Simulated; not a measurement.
Relax this structure to zero stress and force, keeping its symmetry:

```yaml
crystal:
  lattice:
    - [5.11344, 0.00000, 0.00000]
    - [0.00000, 5.89969, 0.00000]
    - [0.00000, 0.00000, 3.11767]
  atoms:
    - { symbol: Co, position: [0.50000, 0.50000, 0.50000] }
    - { symbol: Co, position: [0.00000, 0.00000, 0.00000] }
    - { symbol: As, position: [0.68814, 0.13608, 0.50000] }
    - { symbol: As, position: [0.31186, 0.86392, 0.50000] }
    - { symbol: As, position: [0.18814, 0.36392, 0.00000] }
    - { symbol: As, position: [0.81186, 0.63608, 0.00000] }
```

All numbers below come from DFT PBEsol, scalar-relativistic, plane waves, PAW.

Plane waves to 420 eV, a k mesh through Γ of 8×6×12 on the computed 6-atom cell and Gaussian smearing (0.10 eV); no spin polarisation.

Problem. What does it relax to?

Solution. The volume goes down by 0.67 Å³/atom to 15.01 Å³/atom, and the energy falls by 12.5 meV/atom. Final structure:
```cif
data_structure
_symmetry_space_group_name_H-M 'Pnnm'
_symmetry_Int_Tables_number 58
_cell_length_a 5.0594
_cell_length_b 5.8217
_cell_length_c 3.0577
_cell_angle_alpha 90.000
_cell_angle_beta 90.000
_cell_angle_gamma 90.000
_cell_volume 90.06
loop_
_atom_site_label
_atom_site_type_symbol
_atom_site_symmetry_multiplicity
_atom_site_Wyckoff_symbol
_atom_site_fract_x
_atom_site_fract_y
_atom_site_fract_z
_atom_site_occupancy
Co1 Co 2 a 0.50000 0.50000 0.50000 1
As1 As 4 g 0.68811 0.13677 0.50000 1
```

Cost: 1 run of about 5.4 core-minutes, on Arm Neoverse V1 (shared hosts).